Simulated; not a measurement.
A run of the program:

File input.yaml:

```yaml
crystal:
  lattice:
    - [2.7099397941, 0.0, 0.0]
    - [0.0, 2.7099397941, 0.0]
    - [0.0, 0.0, 3.57832]
  atoms:
    - { symbol: Pt, position: [0.0, 0.0, 0.0] }
    - { symbol: Ni, position: [0.5, 0.5, 0.5], spin: 1.0 }
kpoints:
  mp_grid: { grid: [7, 7, 6] }
scf:
  occupations: { method: fermi_dirac, width: 0.05 }
hamiltonian:
  xc: revpbe
  pseudopotentials: { kind: all_electron, lapw: { basis_error: 0.001 } }
magnetization:
  spin_polarized: true
output:
  forces: true
  stress: true
relax:
  f_tol: 0.02
  max_steps: 60
  cell: {}
```

Potentials or basis: all-electron LAPW, scalar-relativistic.

The run is started by

```sh
$ dft run input.yaml --threads 2 --pin off --max-ram 6144MiB --backend cpu --events-out ev --progress --plain --runs-dir out
```

Hardware: 2 threads of Arm Neoverse V2, with other jobs on the host.

**Question.** Estimate the wall time of this run.

**Answer.** It took 85 s on 2 threads of Arm Neoverse V2, with other jobs on the host, peak memory 0.53 GiB. Counts: scf iterations 63, plane waves 335, k points 40, bands 37, ion steps 6.
